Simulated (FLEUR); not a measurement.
# ZrN (Fm-3m) in FLEUR: further runs

One crystal, ZrN, is run at these levels: PBE; tasks: single point.

All numbers are computed with FLEUR MaX-R8.1 (later development tree); they aren't measurements. Logs are shortened: lines on timing, memory, paths and dates and some standing lists are left out, and cuts for length are marked.

## Step 1: The crystal as given

It takes space group Fm-3m (No. 225, cubic). Conventional cell: a = 4.600 Å, b = 4.600 Å, c = 4.600 Å, α = 90.00°, β = 90.00°, γ = 90.00°. Zr (site symmetry m-3m) has 6 N at 2.30 Å as nearest neighbours. N (site symmetry m-3m) has 6 Zr at 2.30 Å as nearest neighbours.

## Step 2: Single point, PBE

The input, inp.xml:

```xml
<?xml version="1.0" encoding="UTF-8" standalone="no"?>
<fleurInput fleurInputVersion="0.39">
   <comment>
      ZrN                                                                                                 
   </comment>
   <calculationSetup>
      <cutoffs Kmax="4.68" Gmax="14.5" GmaxXC="14.5" numbands="0"/>
      <scfLoop itmax="60" minDistance="0.00001" maxIterBroyd="15" imix="Anderson" alpha="0.05" precondParam="0.0" spinf="2.0" sdNocoIR="T"/>
      <coreElectrons ctail="T" frcor="F" kcrel="0" coretail_lmax="0"/>
      <xcFunctional name="pbe" relativisticCorrections="F"/>
      <magnetism jspins="1"/>
      <soc l_soc="F" theta="0.0" phi="0.0" spav="F"/>
      <expertModes spex="0" secvar="F"/>
      <geometryOptimization l_f="T" forcealpha="1.0" forcemix="BFGS" epsdisp="0.0005" epsforce="0.0002"/>
      <ldaU l_linMix="F" mixParam="0.05" spinf="1.0"/>
   </calculationSetup>
   <cell>
      <bzIntegration valenceElectrons="17.0" mode="hist" fermiSmearingEnergy="0.00183747">
         <kPointListSelection listName="default-1"/>
         <!-- k-points included here -->
         <xi:include xmlns:xi="http://www.w3.org/2001/XInclude" href="kpts.xml"> </xi:include>
      </bzIntegration>
      <!-- symmetry operations included here -->
      <xi:include xmlns:xi="http://www.w3.org/2001/XInclude" href="sym.xml"> </xi:include>
      <bulkLattice scale="1.0">
         <bravaisMatrix>
            <row-1>    0.0000000000000000     4.3463700865799995     4.3463700865799995</row-1>
            <row-2>    4.3463700865799995     0.0000000000000000     4.3463700865799995</row-2>
            <row-3>    4.3463700865799995     4.3463700865799995     0.0000000000000000</row-3>
         </bravaisMatrix>
      </bulkLattice>
   </cell>
   <atomSpecies>
      <species name="Zirconium (Zr)" element="Zr" atomicNumber="40">
         <mtSphere radius="2.37" gridPoints="807" logIncrement="0.016"/>
         <atomicCutoffs lmax="10" lnonsphr="8"/>
         <electronConfig flipSpins="F">
            <coreConfig>(1s1/2) (2s1/2) (2p1/2) (2p3/2) (3s1/2) (3p1/2) (3p3/2) (3d3/2) (3d5/2)</coreConfig>
            <valenceConfig>(4s1/2) (4p1/2) (4p3/2) (5s1/2) (4d3/2) (4d5/2)</valenceConfig>
            <stateOccupation state="(4d3/2)" spinUp="0.400000" spinDown="0.400000"/>
            <stateOccupation state="(4d5/2)" spinUp="0.600000" spinDown="0.600000"/>
         </electronConfig>
         <energyParameters s="5" p="5" d="4" f="4"/>
         <lo type="SCLO" l="0" n="4" eDeriv="0"/>
         <lo type="SCLO" l="1" n="4" eDeriv="0"/>
         <lo type="SCLO" l="1" n="4" eDeriv="1"/>
         <lo type="SCLO" l="2" n="4" eDeriv="2"/>
         <lo type="SCLO" l="3" n="4" eDeriv="2"/>
      </species>
      <species name="Nitrogen (N)" element="N" atomicNumber="7">
         <mtSphere radius="1.54" gridPoints="527" logIncrement="0.02"/>
         <atomicCutoffs lmax="8" lnonsphr="6"/>
         <electronConfig flipSpins="F">
            <coreConfig>(1s1/2)</coreConfig>
            <valenceConfig>(2s1/2) (2p1/2) (2p3/2)</valenceConfig>
            <stateOccupation state="(2p1/2)" spinUp="0.500000" spinDown="0.500000"/>
            <stateOccupation state="(2p3/2)" spinUp="1.000000" spinDown="1.000000"/>
         </electronConfig>
         <energyParameters s="2" p="2" d="3" f="4"/>
         <lo type="SCLO" l="0" n="2" eDeriv="2"/>
         <lo type="SCLO" l="1" n="2" eDeriv="2"/>
         <lo type="SCLO" l="2" n="3" eDeriv="2"/>
      </species>
   </atomSpecies>
   <atomGroups>
      <atomGroup species="Zirconium (Zr)">
         <relPos label="                   1">1.000/2.000 1.000/2.000 1.000/2.000</relPos>
         <force calculate="T" relaxXYZ="TTT"/>
      </atomGroup>
      <atomGroup species="Nitrogen (N)">
         <relPos label="                   2">.0000000000 .0000000000 .0000000000</relPos>
         <force calculate="T" relaxXYZ="TTT"/>
      </atomGroup>
   </atomGroups>
   <output dos="F" band="F" slice="F">
      <checks vchk="F" cdinf="F"/>
      <bandDOS minEnergy="-.5*Htr" maxEnergy="0.5*Htr" sigma="0.015" storeEVData="T"/>
      <vacuumDOS vacdos="F" integ="F" star="F" nstars="0" locx1="0.0" locy1="0.0" locx2="0.0" locy2="0.0" nstm="0" tworkf="0.0"/>
      <unfoldingBand unfoldBand="F" supercellX="1" supercellY="1" supercellZ="1"/>
      <plotting iplot="0" polar="F">
         <plot TwoD="T" vec1="  1.0  0.0  0.0" vec2="  0.0  1.0  0.0" vec3="  0.0  0.0  1.0" zero="  0.0  0.0  0.0" file="plot"/>
      </plotting>
      <chargeDensitySlicing numkpt="0" minEigenval="0.0" maxEigenval="0.0" nnne="0" pallst="F"/>
      <specialOutput eonly="F"/>
      <moessbauerParams electricFieldGradient="T" isomerShift="T" coreHyperfine="T" valenceHyperfine="T"/>
      <magneticCircularDichroism mcd="F" energyLo="-10.0" energyUp="0.0"/>
   </output>
  <!-- We include the file relax.xml here to enable relaxations (see documentation) -->
  <xi:include xmlns:xi="http://www.w3.org/2001/XInclude" href="relax.xml"> <xi:fallback/> </xi:include>
</fleurInput>
```

The input, crystal.txt:

```
ZrN
&input cartesian=F /
0.0000000000  2.3000000000  2.3000000000
2.3000000000  0.0000000000  2.3000000000
2.3000000000  2.3000000000  0.0000000000
1.8897261246
1.0 1.0 1.0

2
40 0.5000000000  0.5000000000  0.5000000000
7 0.0000000000  0.0000000000  0.0000000000

&kpt div1=10 div2=10 div3=10 gamma=T /
```

Potentials or basis: all-electron, FLAPW.

Run with:

```console
> inpgen -f crystal.txt -profile fastHighL
> # inp.xml edited to the form shown
> fleur_MPI
```

The program printed:

```text
Welcome to FLEUR        (www.flapw.de)
      MaX-Release 8.1          (www.max-centre.eu)

 ========== k-point set info ==========
 Selected k-point list: default-1
 k-point list type: mesh
 10 x 10 x 10
 Number of k points: 47

 ------------Calculation Setup---------------------------
 Number of MPI-tasks      :            1
 Number of PE/node        :            1
 Number of OMP-threads    :            1
 Most efficient MPI parallelization for:
           1          47
 Additional eigenvalue parallelization possible
 Number of basis functions:          366
 Approximate size of matrices (H+S) per k-point:         0.002 GB
 --------------------------------------------------------
 Iteration:     1   Distance:      23.91820956 me/bohr^3
 Iteration:     2   Distance:      19.77674144 me/bohr^3
 Iteration:     3   Distance:       6.08170088 me/bohr^3
 Iteration:     4   Distance:       6.44726741 me/bohr^3
 Iteration:     5   Distance:       0.67828562 me/bohr^3
 Iteration:     6   Distance:       0.42822415 me/bohr^3
 Iteration:     7   Distance:       0.14252416 me/bohr^3
 Iteration:     8   Distance:       0.01477671 me/bohr^3
 Iteration:     9   Distance:       0.01611785 me/bohr^3
 Iteration:    10   Distance:       0.00429002 me/bohr^3
 Iteration:    11   Distance:       0.00156827 me/bohr^3
 Iteration:    12   Distance:       0.00031355 me/bohr^3
 Iteration:    13   Distance:       0.00011136 me/bohr^3
 Iteration:    14   Distance:       0.00001083 me/bohr^3
 Iteration:    15   Distance:       0.00000210 me/bohr^3

 ********************************************************************
 Run finished successfully
 Stop message:
   Structural relaxation: Done
 ********************************************************************
```

out.xml (last iteration):

```text
<iteration numberForCurrentRun="   16" overallNumber="   16">
         <energyParameters units="Htr">
            <atomicEP atomType="1" spin="1" branch="5s" branchLowest="-1.18" branchHighest="3.09" value="0.3379418207"/>
            <atomicEP atomType="1" spin="1" branch="5p" branchLowest="-0.29" branchHighest="3.81" value="0.4454570472"/>
            <atomicEP atomType="1" spin="1" branch="4d" branchLowest="-5.68" branchHighest="1.14" value="0.4701767776"/>
            <atomicEP atomType="1" spin="1" branch="4f" branchLowest="-9.99" branchHighest="2.59" value="0.6934162008"/>
            <loAtomicEP atomType="1" spin="1" branch="4s" branchLowest="-14.13" branchHighest="-1.18" value="-1.2666421177"/>
            <loAtomicEP atomType="1" spin="1" branch="4p" branchLowest="-10.92" branchHighest="-0.29" value="-0.4653567666"/>
            <loAtomicEP atomType="1" spin="1" branch="4p" branchLowest="-10.92" branchHighest="-0.29" value="-0.4653567666"/>
            <loAtomicEP atomType="1" spin="1" branch="4d" branchLowest="-5.68" branchHighest="1.14" value="0.4695411978"/>
            <loAtomicEP atomType="1" spin="1" branch="4f" branchLowest="-9.99" branchHighest="2.59" value="0.6934185361"/>
            <atomicEP atomType="2" spin="1" branch="2s" branchLowest="-13.32" branchHighest="1.23" value="-0.0777891106"/>
            <atomicEP atomType="2" spin="1" branch="2p" branchLowest="-9.99" branchHighest="1.47" value="0.2515299639"/>
            <atomicEP atomType="2" spin="1" branch="3d" branchLowest="-9.99" branchHighest="5.35" value="0.5077507025"/>
            <atomicEP atomType="2" spin="1" branch="4f" branchLowest="-9.99" branchHighest="9.05" value="0.6681346473"/>
            <loAtomicEP atomType="2" spin="1" branch="2s" branchLowest="-13.32" branchHighest="1.23" value="-0.0777891106"/>
            <loAtomicEP atomType="2" spin="1" branch="2p" branchLowest="-9.99" branchHighest="1.47" value="0.2514553562"/>
            <loAtomicEP atomType="2" spin="1" branch="3d" branchLowest="-9.99" branchHighest="5.35" value="0.5077516847"/>
         </energyParameters>
         <eigenvalues>
            <eigenvaluesAt spin="1" ikpt="1" k_x="0.00000000" k_y="0.00000000" k_z="0.00000000">
                      -1.2712790953       -0.4492389501       -0.4492389501       -0.4492389501       -0.0452722135
                       0.4543609472        0.4543609472        0.4543609472        0.5372684718        0.5372684718
                       0.5372684718        0.6091035729        0.6091035729        0.6540106138
            </eigenvaluesAt>
            <eigenvaluesAt spin="1" ikpt="2" k_x="0.00000000" k_y="0.00000000" k_z="0.10000000">
                      -1.2708109919       -0.4536016793       -0.4495645879       -0.4495645879       -0.0380618666
                       0.4254962355        0.4348851970        0.4348851970        0.5466730599        0.5478316153
                       0.5478316153        0.6347244305        0.6347244305        0.6751091235
            </eigenvaluesAt>
            <eigenvaluesAt spin="1" ikpt="3" k_x="0.00000000" k_y="0.00000000" k_z="0.20000000">
                      -1.2695786806       -0.4645247270       -0.4504121500       -0.4504121500       -0.0191431979
                       0.3723907380        0.4001693853        0.4001693853        0.5630232988        0.5737519457
                       0.5737519457        0.6909500886        0.6909500886        0.7201890419
            </eigenvaluesAt>
            <eigenvaluesAt spin="1" ikpt="4" k_x="0.00000000" k_y="0.00000000" k_z="0.30000000">
                      -1.2680415394       -0.4771767739       -0.4514491020       -0.4514491020        0.0048673052
                       0.3219730396        0.3701653579        0.3701653579        0.5896598305        0.6100196037
                       0.6100196037        0.7537646015        0.7537646015        0.7561641330
            </eigenvaluesAt>
         </eigenvalues>
         <bandgap value="0.0550686518" units="eV"/>
         <sumValenceSingleParticleEnergies value="-2.6185252900" units="Htr"/>
         <FermiEnergy value="0.5530099139" units="Htr"/>
         <valenceDensity>
            <mtCharges spin="1">
               <mtCharge atomType="1" total="9.4912681" s="2.0984988" p="5.9385189" d="1.3816625" f="0.0615061"/>
               <mtCharge atomType="2" total="3.7572415" s="1.2531558" p="2.4886842" d="0.0141462" f="0.0010743"/>
            </mtCharges>
            <spinDependentCharge spin="1" total="17.0000000" interstitial="3.7514904" mtSpheres="13.2485096"/>
            <totalCharge value="17.0000000000"/>
         </valenceDensity>
         <coreStates atomType="     1" atomicNumber=" 40" spin="1" kinEnergy="   3650.3370228911" eigValSum="  -2119.7457854768" lostElectrons=" 0.000015">
            <state n="1" l="0" j="0.5" energy="-654.0311099989" weight="1.0000000000"/>
            <state n="2" l="0" j="0.5" energy="-89.9687003145" weight="1.0000000000"/>
            <state n="2" l="1" j="0.5" energy="-82.2921387286" weight="1.0000000000"/>
            <state n="2" l="1" j="1.5" energy="-79.1369537944" weight="2.0000000000"/>
            <state n="3" l="0" j="0.5" energy="-14.1261938177" weight="1.0000000000"/>
            <state n="3" l="1" j="0.5" energy="-11.2688742336" weight="1.0000000000"/>
            <state n="3" l="1" j="1.5" energy="-10.7665692040" weight="2.0000000000"/>
            <state n="3" l="2" j="1.5" energy="-5.7308206448" weight="2.0000000000"/>
            <state n="3" l="2" j="2.5" energy="-5.6390627863" weight="3.0000000000"/>
         </coreStates>
         <coreStates atomType="     2" atomicNumber="  7" spin="1" kinEnergy="     44.1198970676" eigValSum="    -26.6339827235" lostElectrons=" 0.000003">
            <state n="1" l="0" j="0.5" energy="-13.3169913617" weight="1.0000000000"/>
         </coreStates>
         <allElectronCharges>
            <spinDependentCharge spin="1" total="47.0000000" interstitial="3.7515081" mtSpheres="43.2484919"/>
            <totalCharge value="46.9999999965"/>
         </allElectronCharges>
         <moessbauerParams unitsHFF="kG" unitsIS="e/bohr^3" unitsEFG="Htr/bohr^2">
            <coreIsomerShift atomType="1" isTotal="75216.95760">
               <shell n="1" l="0" isomerShift="66636.85596"/>
               <shell n="2" l="0" isomerShift="7205.17084"/>
               <shell n="2" l="1" isomerShift="104.60274"/>
               <shell n="3" l="0" isomerShift="1251.32961"/>
               <shell n="3" l="1" isomerShift="18.99845"/>
               <shell n="3" l="2" isomerShift="0.00000"/>
            </coreIsomerShift>
            <coreIsomerShift atomType="2" isTotal="201.07919">
               <shell n="1" l="0" isomerShift="201.07919"/>
            </coreIsomerShift>
            <isomerShift atomType="1" nucleusRadius="0.0001063" averageDensity="75421.45651"/>
            <isomerShift atomType="2" nucleusRadius="0.0000569" averageDensity="210.02586"/>
            <electricFieldGradient atomType="1" VXX="0.00000" VYY="0.00000" VZZ="0.00000" asymParam="0.00000">
            </electricFieldGradient>
            <electricFieldGradient atomType="2" VXX="0.00000" VYY="0.00000" VZZ="0.00000" asymParam="0.00000">
            </electricFieldGradient>
         </moessbauerParams>
         <totalEnergy                                    value="    -3654.1045598612" units="Htr">
            <sumOfEigenvalues                            value="    -2148.9982934904">
               <coreElectrons value="-2146.3797682003"/>
               <valenceElectrons value="-2.6185252900"/>
            </sumOfEigenvalues>
            <densityCoulombPotentialIntegral value="-5765.0345149053"/>
            <densityEffectivePotentialIntegral value="-5922.9741427940"/>
            <chargeDenXCDenIntegral value="-121.2984368020"/>
            <FockExchangeEnergyValence value="0.0000000000"/>
            <FockExchangeEnergyCore value="0.0000000000"/>
            <atomTypeDependentContributions atomType="1">
               <electronNucleiInteractionDifferentMTs value="4329.2103079916"/>
               <MadelungTerm value="-28.2375868265"/>
            </atomTypeDependentContributions>
            <atomTypeDependentContributions atomType="2">
               <electronNucleiInteractionDifferentMTs value="62.6156346173"/>
               <MadelungTerm value="-4.2011854748"/>
            </atomTypeDependentContributions>
            <tkbTimesEntropy value="0.0002344558"/>
            <freeEnergy value="-3654.1047943170"/>
            <extrapolationTo0K value="-3654.1046770891"/>
         </totalEnergy>
         <totalForcesOnRepresentativeAtoms units="Htr/bohr">
            <forceTotal atomType="1" x="4.346370" y="4.346370" z="4.346370" F_x="0.00000000" F_y="0.00000000" F_z="0.00000000"/>
            <forceTotal atomType="2" x="0.000000" y="0.000000" z="0.000000" F_x="0.00000000" F_y="0.00000000" F_z="0.00000000"/>
         </totalForcesOnRepresentativeAtoms>
      </iteration>
```

Wall time 63 s (1 thread of Intel Xeon Platinum 8259CL at 2.50GHz (Skylake/Cascade Lake), shared host); peak memory 0.07 GiB.

Results:

| Quantity | Value |
| --- | --- |
| Free energy | -99433.2569 eV |
| Band gap on the k mesh | none (metal or under the smearing width) |
| Valence electrons inside the program's atomic spheres | Zr 9.49; N 3.76 (radii Zr 2.37, N 1.54 bohr) |

Levels at points of the mesh, in eV from the Fermi level:
| k point | band 7 | band 8 | band 9 | band 10 | band 11 | band 12 |
| --- | --- | --- | --- | --- | --- | --- |
| (0.00, 0.00, 0.00) | -2.68 | -2.68 | -0.43 | -0.43 | -0.43 | 1.53 |
| (0.00, 0.00, 0.50) | -5.68 | -5.68 | 2.94 | 3.01 | 3.01 | 4.67 |
| (0.00, 0.50, 0.50) | -3.47 | -3.20 | -3.20 | 3.29 | 4.43 | 4.43 |

Core levels (eV from the Fermi level):
| atom | levels |
| --- | --- |
| 1 Zr | 1s1/2 -17812.1, 2s1/2 -2463.2, 2p1/2 -2254.3, 2p3/2 -2168.5, 3s1/2 -399.4, 3p1/2 -321.7, 3p3/2 -308.0, 3d3/2 -171.0, 3d5/2 -168.5 |
| 2 N | 1s1/2 -377.4 |

[end of part 1 of 2]
